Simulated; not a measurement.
YHSe:

```
Y Se H
1.0
     3.84093    0.00000    0.00000
    -1.92047    3.32634    0.00000
     0.00000    0.00000    3.91555
Y Se H
1 1 1
Direct
  0.00000 0.00000 0.00000
  0.66667 0.33333 0.50000
  0.33333 0.66667 0.00000
```

The cell comes from a database or a generator and needn't be the stable form of this composition.

Base run:

* Program: an electronic-structure code
* Functional: r2SCAN0
* Potentials or basis: built-in PAW
* Cutoff: 500 eV
* Density cutoff: 2000 eV
* k mesh: 5 × 5 × 4
* Occupations: fermi-dirac, width 0.05 eV
* Spin: no spin polarisation

Its results: band gap on the k mesh 3.29 eV, indirect (least direct gap 3.70 eV).

**Question.** The run is repeated on the same cell with these changes: functional from r2SCAN0 to r2SCAN. What comes out?

**Answer.** Band gap on the k mesh 2.05 eV, indirect (least direct gap 2.34 eV).

r2SCAN0 gives the wider gap, since exact exchange removes part of the self-interaction.

Not every run made on this cell is shown here.

Wall times with 3 atoms in the input: r2SCAN band structure, 8 s; r2SCAN0 band structure, 3.5 min. They ran on 2 threads of Arm Neoverse V1. This isn't a like-for-like benchmark. The hosts were shared, and the program was a development build.
